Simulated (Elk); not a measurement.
# CsBr in Elk: the effect of functional

The system is CsBr.

```
Cs Br
1.0
     4.32562    0.00000    0.00000
     0.00000    4.32562    0.00000
     0.00000    0.00000    4.32562
Cs Br
1 1
Cartesian
  0.0000 0.0000 0.0000
  2.1628 2.1628 2.1628
```

The cell comes from a database or a generator and needn't be the stable form of this composition.

Alike in all runs:

- Program: Elk 11.2.3 (patched build)
- Task: band structure
- Potentials or basis: APW+lo
- rgkmax: 8
- k mesh: 6 × 6 × 6
- Occupations: fermi-dirac, width 0.05 eV
- Spin: no spin polarisation

```tsv
functional	gap on the mesh (eV)
LDA	4.03
PBEsol	4.25
TB-mBJ	?
```

Question: What does the run with functional TB-mBJ give?

Answer: gap on the mesh 6.18 eV.

Caveats: spin-orbit coupling is left out, which moves the levels of the heavy elements; this is a model potential without an energy functional, so only levels have meaning (some runs).

Runs at the PBE level aren't shown here.

Wall time of the runs with 2 atoms in the input: LDA band structure, 16 s; PBEsol band structure, 17 s; TB-mBJ band structure, 95 s. They ran on 2 threads of Arm Neoverse V2. Launch command: `OMP_NUM_THREADS=2 elk`. This isn't a like-for-like benchmark. The hosts were shared, so the times are rough.
